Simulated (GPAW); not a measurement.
CaF2:

```xyz
3
Lattice="3.7496 0.0000 0.0000 0.0000 3.7496 0.0000 0.0000 0.0000 3.0229" Properties=species:S:1:pos:R:3 pbc="T T T"
Ca    0.0000    0.0000    1.5114
F     1.8748    0.0000    0.0000
F     0.0000    1.8748    0.0000
```

The cell comes from a database or a generator and needn't be the stable form of this composition.

Base run:

```yaml
Program: GPAW 26.7.0
Functional: r2SCAN
Potentials_or_basis: GPAW PAW data sets (gpaw-data 1.2.1)
Cutoff: 800 eV
Basis: pw
k_mesh: 6 × 6 × 7
Occupations: fermi-dirac, width 0.05 eV
Spin: no spin polarisation
```

Its results: band gap on the k mesh 5.82 eV, indirect (least direct gap 6.41 eV); pressure -4.6 GPa.

**Question.** The run is repeated on the same cell with these changes: functional from r2SCAN to LDA; potentials or basis from GPAW PAW data sets (gpaw-data 1.2.1) to the program's PAW data sets (release 1.2.1) made for this functional. What comes out?

**Answer.** Band gap on the k mesh 4.91 eV, indirect (least direct gap 5.52 eV); pressure -9.2 GPa.

Caveats: the PAW data sets were made with another functional, which shifts forces and pressure a little (some runs).

Wall time of the runs with 3 atoms in the input: LDA band structure, 2.9 min; r2SCAN band structure, 6.5 min. They ran on one thread of Intel Xeon at 2.5 GHz (Skylake/Cascade Lake). The times give a sense of scale, and aren't a controlled comparison. The hosts were shared, so the times are rough.
